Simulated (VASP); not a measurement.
MnCo:

```
Co Mn
1.0
     2.85360    0.00000    0.00000
     0.00000    2.85360    0.00000
     0.00000    0.00000    2.85360
Co Mn
1 1
Cartesian
  1.4268 1.4268 1.4268
  0.0000 0.0000 0.0000
```

The cell comes from a database or a generator and needn't be the stable form of this composition.

Base run:

```yaml
Program: VASP 6.6.1
Functional: AM05
Potentials_or_basis: VASP PAW PBE potentials, release 64 (Co, Mn_pv)
Cutoff: 520 eV
k_mesh: 7 × 7 × 7
Occupations: fermi-dirac, width 0.05 eV
Spin: collinear spin, ferromagnetic start
Starting_moments: "[2.0, 4.0] μB"
```

Its results: net moment 4.03 μB per cell.

The run is repeated on the same cell with these changes: functional from AM05 to SCAN. What comes out?

Net moment 4.17 μB per cell; site moments Co +1.07; Mn +3.10 μB.

Of two timed runs behind this (inputs of 2 atoms), the shorter took 87 s of wall time and the longer 3.6 min, on one MPI rank of Intel Xeon Platinum 8259CL (Skylake/Cascade Lake). The hosts were shared, so the times are rough.
